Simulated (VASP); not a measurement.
Set up this calculation in VASP 6.6.1, as the native input.

- Task: single point
- Functional: PBE
- Potentials or basis: VASP PAW PBE potentials, release 64 (Ca_sv, Sn_d, O)
- Cutoff: 520 eV
- k mesh: 8 × 8 × 8
- Occupations: gaussian, width 0.05 eV
- Spin: no spin polarisation
- Dipole correction: no
- Further INCAR settings: ALGO = Fast; EDIFF = 1e-06; NBANDS = 33

The structure of Ca3SnO lies in POSCAR:

```
Ca3SnO
1.0
    4.8340000000      0.0000000000      0.0000000000
    0.0000000000      4.8340000000      0.0000000000
    0.0000000000      0.0000000000      4.8340000000
Ca Sn O
3 1 1
Direct
    0.0000000000      0.5000000000      0.5000000000
    0.5000000000      0.0000000000      0.5000000000
    0.5000000000      0.5000000000      0.0000000000
    0.0000000000      0.0000000000      0.0000000000
    0.5000000000      0.5000000000      0.5000000000
```

The input as run:

INCAR

```
SYSTEM = Ca3SnO
  PREC = Accurate
  ENCUT = 520
  EDIFF = 1E-6
  ISMEAR = 0
  SIGMA = 0.05
  LREAL = .FALSE.
  LASPH = .TRUE.
  NELM = 100
  ALGO = Fast
  ISIF = 2
  LWAVE = .FALSE.
  LCHARG = .TRUE.
  GGA = PE
  LELF = .TRUE.
  LVHAR = .TRUE.
  NBANDS = 33
```

KPOINTS

```
regular mesh
0
G
  8 8 8
  0 0 0
```

Potentials or basis: VASP PAW PBE potentials, release 64 (Ca_sv, Sn_d, O).

Launch:

```sh
$ cat potpaw_PBE.64/Ca_sv/POTCAR potpaw_PBE.64/Sn_d/POTCAR potpaw_PBE.64/O/POTCAR > POTCAR
$ mpirun -np 1 vasp_std > vasp.out
```

It gave:

| Item | Value |
| --- | --- |
| Pressure | 0.5 GPa |
| Band gap on the k mesh | none (metal or under the smearing width) |

Wall time 2.5 min on 1 thread of Intel(R) Xeon(R) Platinum 8488C (Sapphire Rapids), on a shared host, peak memory 0.28 GiB.
